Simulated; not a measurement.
SiO2:

```
CELL_PARAMETERS angstrom
4.91656 0.00000 0.00000
-2.45828 4.25786 0.00000
0.00000 0.00000 5.43163
ATOMIC_POSITIONS crystal
Si 0.46880 0.00000 0.66667
Si 0.53120 0.53120 0.00000
Si 0.00000 0.46880 0.33333
O 0.73144 0.14454 0.45218
O 0.85546 0.58690 0.11885
O 0.41310 0.26856 0.78551
O 0.26856 0.41310 0.21449
O 0.58690 0.85546 0.88115
O 0.14454 0.73144 0.54782
```

The cell comes from a database or a generator and needn't be the stable form of this composition.

| Item | Value |
| --- | --- |
| Program | unnamed code |
| Task | relaxation of cell and atoms |
| Functional | revPBE |
| Potentials or basis | built-in PAW |
| Cutoff | 420 eV (not typed: the program's choice for these potentials) |
| k mesh | 6 × 6 × 5 |
| Occupations | fermi-dirac, width 0.05 eV |
| Spin | no spin polarisation |

At the start: volume 12.63 Å³/atom.

Problem. Where does the relaxation end?

Solution. It ends after 11 steps and the volume is 13.88 Å³/atom (+9.9 %); space group P3_221 (No. 154, to 0.05 Å).

Step by step:
```
step  energy change (eV)  largest force (eV/Å)  volume (Å³)
   1              0.0000                0.3748       113.71
   2             -0.0842                0.1710       116.47
   3             -0.1110                0.0755       119.65
   4             -0.1180                0.0516       121.58
   5             -0.1175                0.0182       122.60
   6             -0.1177                0.0036       122.57
   7             -0.1644                0.0038       122.57
   8             -0.1636                0.0079       124.13
   9             -0.1618                0.0127       124.80
  10             -0.1613                0.0012       124.95
  11             -0.1696                0.0011       124.95
```

Final structure:
```yaml
crystal:
  lattice:
    - [5.08880, 0.00000, 0.00000]
    - [-2.54440, 4.40703, 0.00000]
    - [0.00000, 0.00000, 5.57172]
  atoms:
    - { symbol: Si, position: [0.48397, 0.00000, 0.66667] }
    - { symbol: Si, position: [0.51603, 0.51603, 0.00000] }
    - { symbol: Si, position: [0.00000, 0.48397, 0.33333] }
    - { symbol: O, position: [0.75837, 0.17438, 0.47275] }
    - { symbol: O, position: [0.82562, 0.58398, 0.13942] }
    - { symbol: O, position: [0.41602, 0.24163, 0.80609] }
    - { symbol: O, position: [0.24163, 0.41602, 0.19391] }
    - { symbol: O, position: [0.58398, 0.82562, 0.86058] }
    - { symbol: O, position: [0.17438, 0.75837, 0.52725] }
```

Caveat: the plane-wave basis is chosen anew once the cell has moved, so the energies of steps on either side of that aren't comparable; the pressure holds a Pulay correction of +0.5 GPa for the finite cutoff; the PAW data sets come from PBE, with cores solved anew for the run's functional, which leaves a small shift of forces and pressure.

Timing: the revPBE cell relaxation behind this (9 atoms in its input) took 39 s (wall time) on 4 threads of Arm Neoverse V1, with a peak memory of 0.45 GiB. Launch command: `dft run input.yaml --threads 4 --pin off --max-ram 11264MiB --backend cpu --events-out ev --progress --plain --runs-dir out`. The host was shared, so the time is rough. The program was a development build.
